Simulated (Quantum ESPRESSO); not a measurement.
CaC2:

```xyz
3
Lattice="-1.9343 1.9343 3.2021 1.9343 -1.9343 3.2021 1.9343 1.9343 -3.2021" Properties=species:S:1:pos:R:3 pbc="T T T"
Ca    0.0000    0.0000    0.0000
C     0.0000    0.0000    2.5752
C     0.0000    0.0000    3.8290
```

The cell comes from a database or a generator and needn't be the stable form of this composition.

Base run:

| Quantity | Value |
| --- | --- |
| Program | Quantum ESPRESSO 7.5 |
| Functional | AM05 |
| Potentials or basis | GBRV 1.5 PBE |
| Cutoff | 612 eV |
| Density cutoff | 4898 eV |
| k mesh | 8 × 8 × 8, shifted |
| Occupations | fermi-dirac, width 0.05 eV |
| Spin | no spin polarisation |

Its results: pressure 0.2 GPa; largest force 1.126 eV/Å; electronic dielectric tensor (diagonal) 3.67, 3.67, 4.70.

Question: After a change of settings the same cell gave: pressure -0.8 GPa; largest force 0.943 eV/Å; electronic dielectric tensor (diagonal) 3.68, 3.68, 4.72. Which change was it?
A. functional from AM05 to LDA; potentials or basis from GBRV 1.5 PBE to GBRV 1.5 LDA
B. functional from AM05 to BLYP
C. functional from AM05 to WC

Answer: C.

Caveats: the potentials were made for another functional, which shifts forces and pressure.

Runs at the PBE level aren't shown here.

Timing: 5 timed runs behind this (inputs of 3 atoms) took 10 to 11 min of wall time each (median 10 min), on one thread of Intel Xeon at 2.5 GHz (Skylake/Cascade Lake). The hosts were shared, so the times are rough.
